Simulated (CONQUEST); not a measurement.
# CuI (P4/nmm) in CONQUEST: single point with PBE

Aim: the single point of CuI with PBE.

All numbers are computed with CONQUEST 1.3; they aren't measurements. Logs are shortened: lines on timing, memory, paths and dates and some standing lists are left out, and cuts for length are marked.

## 1. The undisturbed crystal

It takes space group P4/nmm (No. 129, tetragonal). The conventional cell has a = 4.090 Å, b = 4.090 Å, c = 6.551 Å, α = 90.00°, β = 90.00°, γ = 90.00°. Around I (site symmetry 4mm) lie 4 Cu at 2.65 Å. Cu (site symmetry -4m2) is surrounded by 4 I at 2.65 Å and 4 Cu at 2.89 Å.

Measurements of this composition are mostly on another form, of space group No. 216.

## 2. Single point, PBE (atoms moved at random, drawn with an rms of 0.02 Å)

Contents of Conquest_input:

```
IO.Title CuI
IO.Coordinates coords.dat
IO.FractionalAtomicCoords F
IO.Iprint 2
IO.Iprint_init 1
General.NumberOfSpecies 2
General.PseudopotentialType hamann
General.FunctionalType 101
General.DifferentFunctional T
AtomMove.TypeOfRun static
AtomMove.FullStress T
Grid.GridCutoff 120
DM.SolutionMethod diagon
Diag.MPMesh T
Diag.GammaCentred T
Diag.MPMeshX 4
Diag.MPMeshY 4
Diag.MPMeshZ 3
Diag.kT 0.00183747
minE.SCTolerance 1e-6
SC.MaxIters 100
IO.AtomChargeOutput T
%block ChemicalSpeciesLabel
1 126.900 I
2 63.550 Cu
%endblock
```

Contents of coords.dat:

```
    7.7293505951     0.0000000000     0.0000000000
    0.0000000000     7.7293505951     0.0000000000
    0.0000000000     0.0000000000    12.3804614126
4
  3.8310835399   7.7131576056   3.1683210215 1 T T T
  7.7229197754   3.8723737307   9.2263160194 1 T T T
  7.6974206478   0.0198876191  12.3407696533 2 T T T
  3.8334178037   3.8748471229   0.0123309396 2 T T T
```

Potentials or basis: PseudoDojo NC LDA, DZP, grid cutoff 120 Ha.

Launch:

```sh
$ Conquest
```

The log of the run:

```text
Simulation cell dimensions:     7.7294 a0 x     7.7294 a0 x    12.3805 a0

      Atomic coordinates (a0)
         Atom         X         Y         Z  Species
            1    3.8311    7.7132    3.1683        1
            2    7.7229    3.8724    9.2263        1
            3    7.6974    0.0199   12.3408        2
            4    3.8334    3.8748    0.0123        2

         Monkhorst-Pack mesh:   4 x   4 x   3 gamma-centred
        This calculation includes non-local pseudopotentials,
         with a maximum core radius of      7.03180871

    Job title: CuI
    Job to be run: static calculation

    Ground state search:
      Support functions represented with PAO basis
      1:1 PAO to SF mapping
      Non-spin-polarised electrons
      Solving for the K matrix using diagonalisation
      Using Fermi-Dirac smearing

    Integration grid size:     40 x   40 x   64

    Integration grid spacing:  0.193 a0 x 0.193 a0 x 0.193 a0

    Number of species:  2
    --------------------------------------------------------
    |   #  mass (au)  Charge (e)  SF Rad (a0)  NSF  Label  |
    --------------------------------------------------------
    |   1    126.900       7.000        6.771   13  I      |
    |   2     63.550      19.000        7.351   19  Cu     |
    --------------------------------------------------------
          SCF tolerance:                 0.00000100
          SCF iterations:               100

    The functional used will be GGA PBE96

           radial cut-off to be used is taken to be max PAO cut-off radius for this species:    6.503269

           greatest ang. mom. for making density from PAOs:  2

           radial cut-off to be used is taken to be max PAO cut-off radius for this species:    7.031809

           greatest ang. mom. for making density from PAOs:  2
    Minimum blocs/proc is     1600. Maximum blocs/proc is     1600
    set_atom_dens: In set_atomic_density, electrons :      52.000000000000
 matrix_size & matrix_size_padH =           64          64

    Screened ion int: energy:    -347.048424941792 Ha

    new_SC_potl: Starting.  Tolerance:  0.10000E-05

    PulayMixSC: Starting Pulay mixing, A_up =  0.500 A_dn =  0.500
    PulayMixSC: Spin non-polarised calculation.
          Harris-Foulkes Energy            :      -405.646970680582399 Ha
          (TS=0 as O(N) or entropic contribution is negligible)
          DFT Total Energy                 :      -405.582336987743133 Ha
          Total number of electrons        :        51.999999999999908
    PulayMixSC: Pulay iteration     1 residual:              0.22172E-02
          Harris-Foulkes Energy            :      -405.644247716927907 Ha
          (TS=0 as O(N) or entropic contribution is negligible)
          DFT Total Energy                 :      -405.593351834079044 Ha
          Total number of electrons        :        52.000023382045988
    PulayMixSC: Pulay iteration     2 residual:              0.16408E-02
          Harris-Foulkes Energy            :      -405.630429168743490 Ha
          (TS=0 as O(N) or entropic contribution is negligible)
          DFT Total Energy                 :      -405.629740966521013 Ha
          Total number of electrons        :        52.000029911376501
    PulayMixSC: Pulay iteration     3 residual:              0.25012E-03
          Harris-Foulkes Energy            :      -405.630429527978777 Ha
          (TS=0 as O(N) or entropic contribution is negligible)
          DFT Total Energy                 :      -405.629544447183889 Ha
          Total number of electrons        :        52.000038682810498
    PulayMixSC: Pulay iteration     4 residual:              0.19626E-03
          Harris-Foulkes Energy            :      -405.630204016076220 Ha
          (TS=0 as O(N) or entropic contribution is negligible)
          DFT Total Energy                 :      -405.630180576361340 Ha
          Total number of electrons        :        52.000045565299416
    PulayMixSC: Pulay iteration     5 residual:              0.42724E-04
          Harris-Foulkes Energy            :      -405.630197131694558 Ha
          (TS=0 as O(N) or entropic contribution is negligible)
          DFT Total Energy                 :      -405.630196985240730 Ha
          Total number of electrons        :        52.000046012471110
    PulayMixSC: Pulay iteration     6 residual:              0.37450E-05
          Harris-Foulkes Energy            :      -405.630197086564408 Ha
          (TS=0 as O(N) or entropic contribution is negligible)
          DFT Total Energy                 :      -405.630197079489278 Ha
          Total number of electrons        :        52.000046046221037
    PulayMixSC: Pulay iteration     7 residual:              0.99916E-06
    PulayMixSC: Reached SCF tolerance of  0.99916E-06 after      7 iterations
      | Number of electrons      =        52.000046
      |* band energy as 2Tr[K.H] =       -60.483536499457244 Ha
      |  screened ion-ion energy =      -347.048424941792462 Ha
      |  Ha correction           =         1.951269237385723 Ha
      |  XC correction           =        -0.049498963093286 Ha
      |* Harris-Foulkes energy   =      -405.630197086564408 Ha
      |* DFT total energy        =      -405.630197079489278 Ha
      |  estimated accuracy      =        -0.000000007075130 Ha

    force: Forces on atoms (Ha/a0)
    force:  Atom   X              Y              Z
    force:     1   0.0002138641   0.0006667793   0.0120705769
    force:     2  -0.0007574532   0.0001458697  -0.0140826873
    force:     3  -0.0003017203  -0.0000447070   0.0019984916
    force:     4   0.0006025066  -0.0006440923   0.0000540300

    force: Maximum force :        0.01408269(Ha/a0) on atom         2 in z direction
    force: Force Residual:        0.00935380 Ha/a0
    force: Total stress:         -2.97729560     0.00541162    -0.10894161 GPa
                             0.00541162    -3.35661877    -0.07089052
                            -0.10894161    -0.07089052    -3.51410855
    force: Average pressure:      3.28267431 GPa

    force: Finished force
    get_E_and_F: Change in energy during last step of electronic optimisation:  0.45130E-07

    BIBLIOGRAPHY: Please consider citing the following references in the conquest.bib file

    CONQUEST:         Bowler2002pt, Miyazaki2004, Nakata2020
    Basis:            Bowler2019
    DM:               Bowler:2006xr
    Pseudopotentials: Hamann2013, Bowler2019
    XC functional:    Perdew1996

    Warnings written to file Conquest_warnings; please check
```

Wall time 36 s (1 thread of Intel Xeon Platinum 8259CL at 2.50GHz (Skylake/Cascade Lake), shared host); peak memory 0.56 GiB.

What came out:

```yaml
Free_energy: -11037.7600 eV
Pressure: 3.3 GPa
Largest_force: 0.725 eV/Å
Band_gap_on_the_k_mesh: 2.13 eV, direct
```

Forces in eV/Å, atoms in the order of the input:
```
I    0.011  0.034  0.621
I   -0.039  0.008 -0.724
Cu  -0.016 -0.002  0.103
Cu   0.031 -0.033  0.003
```

Stress tensor (GPa, compression positive):
```
 2.98 -0.01  0.11
-0.01  3.36  0.07
 0.11  0.07  3.51
```

Caveat: the potentials were made for another functional, which shifts forces and pressure; spin-orbit coupling is left out, which moves the levels of the heavy elements; an odd mesh through Γ misses points on the zone boundary, where band edges often lie; the basis of atomic orbitals isn't converged, which shifts pressures, moduli and gaps.
